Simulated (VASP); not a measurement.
Runs of VASP 6.6.1 on BaO2. Symmetry: I4/mmm, No. 139, tetragonal system. The conventional cell has a = 3.802 Å, b = 3.802 Å, c = 6.779 Å, α = 90.00°, β = 90.00°, γ = 90.00°. Around Ba (site symmetry 4/mmm) lie 10 O at 2.65 to 2.79 Å. Around O (site symmetry 4mm) lie 1 O at 1.48 Å. 

| task | level | cell | cutoff (eV) | gap on the mesh (eV) | pressure (GPa) | relaxed volume (Å³/atom) |
| --- | --- | --- | --- | --- | --- | --- |
| relaxation of cell and atoms | BLYP+D3 | relaxed | 600 | 2.50 | 0.0 | (b) |
| band structure | LAK | as given | 520 | (a) | 6.3 | - |
| relaxation of cell and atoms | BLYP+D4 | relaxed | 600 | 2.51 | 0.0 | 17.44 |
| relaxation of cell and atoms | BLYP+D3(BJ) | relaxed | 600 | 2.50 | 0.0 | 17.22 |

Alike in all rows: potentials or basis VASP PAW PBE potentials, release 64 (Ba_sv, O); no spin polarisation; k mesh 10 × 10 × 10; smearing fermi-dirac 0.05 eV.

Problem. Fill in the values left out.

Solution. (a) 2.69; (b) 17.51.

Caveats: the PAW data sets were made with another functional, which shifts forces and pressure a little; spin-orbit coupling is left out, which moves the levels of the heavy elements.

A k mesh can miss the band edges, and the runs leave out spin-orbit coupling on Ba.

Wall time of the runs with 3 atoms in the input: LAK band structure, 3.1 min; BLYP+D3 cell relaxation, 6.7 min; BLYP+D4 cell relaxation, 7.7 min; BLYP+D3(BJ) cell relaxation, 10 min. They ran on one MPI rank of Intel Xeon 6975P-C (Granite Rapids) or Intel Xeon Platinum 8488C (Sapphire Rapids). Each time covers all that its run computed. The hosts were shared with other jobs.
